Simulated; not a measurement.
**TlCl under changes of volume**

One of the cells (28.179 Å³/atom); the others are scaled copies at fixed shape and fractional positions:

```xyz
2
Lattice="3.8340 0.0000 0.0000 0.0000 3.8340 0.0000 0.0000 0.0000 3.8340" Properties=species:S:1:pos:R:3 pbc="T T T"
Tl    0.0000    0.0000    0.0000
Cl    1.9170    1.9170    1.9170
```

* Program: an electronic-structure code
* Functional: PBE
* Potentials or basis: built-in PAW
* Cutoff: 420 eV (not typed: the program's choice for these potentials)
* k mesh: 7 × 7 × 7
* Occupations: fermi-dirac, width 0.05 eV
* Spin: no spin polarisation

| volume (Å³/atom) | energy over the lowest point (meV/atom) | pressure (GPa) | gap on the mesh (eV) |
| --- | --- | --- | --- |
| 26.488 | 29.22 | 3.3 | 2.45 |
| 27.052 | 18.88 | 2.6 | 2.48 |
| 27.615 | ? | ? | ? |
| 28.179 | 5.50 | 1.3 | 2.54 |
| 28.743 | 1.96 | 0.7 | 2.56 |
| 29.306 | 0.18 | 0.3 | 2.59 |
| 29.870 | 0.00 | -0.2 | 2.61 |

Question: What does the run at 27.615 Å³/atom give?

Answer: Energy over the lowest point 11.07 meV/atom; pressure 1.9 GPa; gap on the mesh 2.51 eV.

Worked out: A Birch-Murnaghan fit of order 3 (a polynomial in V^(-2/3)) to the other rows has its minimum at 29.65 Å³/atom with B0 = V·E''(V) = 22 GPa and B' = 5.1. It gives 11.07 meV/atom at 27.615 Å³/atom, against the run's 11.07, and -dE/dV = 1.9 GPa, against 1.9. A straight line through the other rows of the gap, of slope 1.34 eV per unit of ln V (its deformation potential), gives 2.51 eV, against the run's 2.51.

Energies are extrapolated to zero smearing.

Caveats: odd divisions of the mesh miss points on the zone boundary, where band edges often lie, so the gap on the mesh can be too wide; spin-orbit coupling is left out, which as a rule narrows the gap of such compounds by several tenths of an eV.

A mesh can miss the band edges.

Timing: 7 timed runs behind this (PBE single point; inputs of 2 atoms) needed 2 to 4.4 s of wall time each (median 2.3 s), on one thread of Intel Xeon at 2.3 GHz. Launch command: `dft run input.yaml --threads 1 --pin off --max-ram 3584MiB --backend cpu --events-out ev --progress --plain --runs-dir out`. The hosts were shared, so the times are rough. The program was a development build.
